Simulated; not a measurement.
NaCN:

```
Na N C
1.0
    -1.84283    2.80521    2.41487
     1.84283   -2.80521    2.41487
     1.84283    2.80521   -2.41487
Na N C
1 1 1
Cartesian
  0.0000 0.0000 0.0551
  1.8428 0.0000 1.7988
  0.0000 2.8052 0.5609
```

The cell comes from a database or a generator and needn't be the stable form of this composition.

Program: an electronic-structure code. Alike in all runs: task single point; level HSE06 form with a typed share of exact exchange; potentials or basis built-in PAW; no spin polarisation; cell as given; k mesh 5 × 5 × 5; cutoff (eV) 420; smearing fermi-dirac 0.05 eV; the mesh is coarse, so values aren't converged.

Q: Order these runs on this cell by their band gap on the k mesh, lowest first.
A. screening (1/Å) 0.1
B. screening (1/Å) 0.3
C. screening (1/Å) 0.4
D. screening (1/Å) 0.15
E. screening (1/Å) 0.2

A: C (6.68 eV), B (6.94 eV), E (7.25 eV), D (7.43 eV), A (7.62 eV).

Caveats: all runs use coarse meshes; odd divisions of the mesh miss points on the zone boundary, where band edges often lie, so the gap on the mesh can be too wide; forces of over 1 eV/Å show positions far from the minimum, so gaps and moduli don't describe the material at rest.

A k mesh can miss the band edges.

Timing: 5 timed runs behind this (inputs of 3 atoms) needed 37 to 53 s of wall time each (median 49 s), on 2 threads of Intel Xeon at 2.7 GHz. Launch command: `dft run input.yaml --threads 2 --pin off --max-ram 5632MiB --backend cpu --events-out ev --progress --plain --runs-dir out`. The hosts were shared, so the times are rough. The program was a development build.
